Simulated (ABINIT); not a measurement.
Runs of ABINIT 10.8.3 (patched build) on Ga. Symmetry: P2_1/m, No. 11, monoclinic system. Conventional cell: a = 2.778 Å, b = 3.282 Å, c = 4.210 Å, α = 90.00°, β = 108.61°, γ = 90.00°. Ga (site symmetry m) is surrounded by 8 Ga at 2.71 to 2.84 Å. This isn't the form of Ga at room conditions, which is orthorhombic.

```tsv
level	cell	k mesh	cutoff (eV)	fine-grid cutoff	mesh quality	gap on the mesh (eV)	pressure (GPa)	relaxed volume (Å³/atom)
LDA	relaxed	6 × 5 × 5	544	1088.46 eV	coarse	none	0.0	17.39
PBEsol	relaxed	8 × 6 × 6	463	925.187 eV	not flagged	none	0.0	17.97
PBEsol	relaxed to 10 GPa	8 × 6 × 6	463	925.187 eV	not flagged	none	10.0	-
PBEsol	relaxed to 20 GPa	8 × 6 × 6	463	925.187 eV	not flagged	none	20.0	-
PBE	relaxed	6 × 5 × 5	544	1088.46 eV	coarse	none	0.0	(a)
```

Alike in all rows: task relaxation of cell and atoms; potentials or basis JTH PAW PBE v2.0; no spin polarisation; smearing fermi-dirac 0.05 eV.

Estimate the missing entries.

(a) 19.13.

Caveats: some runs use coarse meshes; the PAW data sets were made with another functional, which shifts forces and pressure a little (some runs); the volume moved by over 15 % (some runs).

A k mesh can miss the band edges, and the runs leave out spin-orbit coupling on Ga.

A gap of «none» marks a metal or a gap under the smearing width.

Wall times with 2 atoms in the input: LDA cell relaxation, 6.3 min on one thread of Arm Neoverse V2; PBE cell relaxation, 8.5 min on one thread of Arm Neoverse V2; PBEsol cell relaxation (3 runs), 12 to 14 min each on one thread of AMD EPYC 7R43 (Zen 3). Launch command: `abinit run.abi > log 2>&1`. This isn't a like-for-like benchmark. The hosts were shared, so the times are rough.
